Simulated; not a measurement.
## InBi (F-43m)

Theory: DFT r2SCAN, scalar-relativistic, plane waves, PAW.

Cutoff 500 eV; k points 12×12×12 on the computed 2-atom cell (Γ-centred); Gaussian smearing, width 0.10 eV; no spin polarisation.

The structure is relaxed at this level of theory with its symmetry kept. Whether it is the stable form of this composition wasn't checked.

```cif
data_structure
_symmetry_space_group_name_H-M 'F-43m'
_symmetry_Int_Tables_number 216
_cell_length_a 6.7568
_cell_length_b 6.7568
_cell_length_c 6.7568
_cell_angle_alpha 90.000
_cell_angle_beta 90.000
_cell_angle_gamma 90.000
_cell_volume 308.47
loop_
_atom_site_label
_atom_site_type_symbol
_atom_site_symmetry_multiplicity
_atom_site_Wyckoff_symbol
_atom_site_fract_x
_atom_site_fract_y
_atom_site_fract_z
_atom_site_occupancy
In1 In 4 a 0.00000 0.00000 0.00000 1
Bi1 Bi 4 d 0.25000 0.25000 0.75000 1
```

| Quantity | Value |
| --- | --- |
| Space group | F-43m (No. 216) |
| Volume per atom | 38.56 Å³ |
| Formation energy from the elements' standard states (uncorrected) | -0.087 eV/atom |
| Generalised Kohn–Sham band gap | zero, with almost no states at the Fermi level |
| Density of states at the Fermi level | 0.00 states/eV per cell (so small that it hangs on the mesh: a semimetal, or crossings between mesh points) |
| Löwdin character within 0.5 eV of the Fermi level | Bi 6p 59 %, In 5p 23 %, In 5s 11 % |
| Bulk modulus | 36 GPa |
| Its pressure derivative | 4.8 |
| Bader charges (e) | In (1 in the cell) 0.42, Bi (1 in the cell) -0.42 |

Spin-orbit coupling is left out, which matters for the bands of heavy elements.

Timing: 8 of the runs behind this took 21 to 98 s of wall time each (median 41 s), on one thread of Arm Neoverse V1 (where recorded). Of these: r2SCAN single point (5 runs), 21 to 96 s each; r2SCAN cell relaxation, 98 s. Launch command of the longest: `dft run input.yaml --threads 1 --pin off --max-ram 2560MiB --backend cpu --events-out ev --progress --plain --runs-dir out`. This isn't a like-for-like benchmark. Some hosts were shared, and the program was a development build.
